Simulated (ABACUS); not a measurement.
Wanted: the native input for an ABACUS 3.10.1 run.

| Item | Value |
| --- | --- |
| Task | single point |
| Functional | PBE |
| Potentials or basis | PseudoDojo NC SR 0.4.1 PBE standard |
| Cutoff | 1361 eV |
| Density cutoff | 5442 eV |
| Basis | TZDP LCAO (the cutoffs set its grid) |
| k mesh | 8 × 8 × 8 |
| Occupations | fermi-dirac, width 0.05 eV |
| Spin | no spin polarisation |
| Orbital files | Sb Sb_confined-atom_8au_3s3p3d1f.orb, Sn Sn_confined-atom_8au_3s3p3d1f.orb |
| Radial cutoff of the potentials (pseudo_rcut) | 10 bohr |
| SCF threshold on the density | 1e-07 |
| Max SCF steps | 100 |
| Eigensolver | genelpa |
| Mixing | broyden |
| Mixing share | 0.7 |
| Symmetry key | 1 |
| Bands | 19 |

Crystal: SnSb.

```
Sb Sn
1.0
     0.00000    3.06500    3.06500
     3.06500    0.00000    3.06500
     3.06500    3.06500    0.00000
Sb Sn
1 1
Direct
  0.50000 0.50000 0.50000
  0.00000 0.00000 0.00000
```

Measurements of this composition are mostly on another form, of space group No. 166.

These files were run (other wordings do the same):

INPUT

```
INPUT_PARAMETERS
suffix              SnSb
calculation         scf
basis_type          lcao
pseudo_dir          ./
orbital_dir         ./
symmetry            1
dft_functional      pbe
ecutwfc             100
pseudo_rcut         10
nspin               1
nbands              19
ks_solver           genelpa
smearing_method     fd
smearing_sigma      0.00367493
scf_thr             1e-07
scf_nmax            100
mixing_type         broyden
mixing_beta         0.7
cal_force           1
cal_stress          1
out_mul             1
```

STRU

```
ATOMIC_SPECIES
Sb 121.7600 Sb.upf
Sn 118.7100 Sn.upf

NUMERICAL_ORBITAL
Sb_confined-atom_8au_3s3p3d1f.orb
Sn_confined-atom_8au_3s3p3d1f.orb

LATTICE_CONSTANT
1.8897261246

LATTICE_VECTORS
0.0000000000 3.0650000000 3.0650000000
3.0650000000 0.0000000000 3.0650000000
3.0650000000 3.0650000000 0.0000000000

ATOMIC_POSITIONS
Direct

Sb
0.0
1
0.5000000000 0.5000000000 0.5000000000 1 1 1

Sn
0.0
1
0.0000000000 0.0000000000 0.0000000000 1 1 1
```

KPT

```
K_POINTS
0
Gamma
8 8 8 0 0 0
```

Potentials or basis: PseudoDojo NC SR 0.4.1 PBE standard, TZDP LCAO (the cutoffs set its grid).

The run is started by

```console
$ OMP_NUM_THREADS=1 mpirun -np 4 abacus > log
```

Results of the run:

- Pressure: 1.8 GPa
- Band gap on the k mesh: none (metal or under the smearing width)
- Mulliken charges: Sb -0.23; Sn +0.23 e

Caveat: the atomic orbitals were generated for these runs and aren't a published set; Mulliken charges move with the basis; the basis of atomic orbitals isn't converged, which shifts pressures, moduli and gaps.

Run time: 12 s on 4 MPI ranks on Intel(R) Xeon(R) CPU @ 2.60GHz (Ice Lake), on a shared host, peak memory 0.6 GiB a rank.
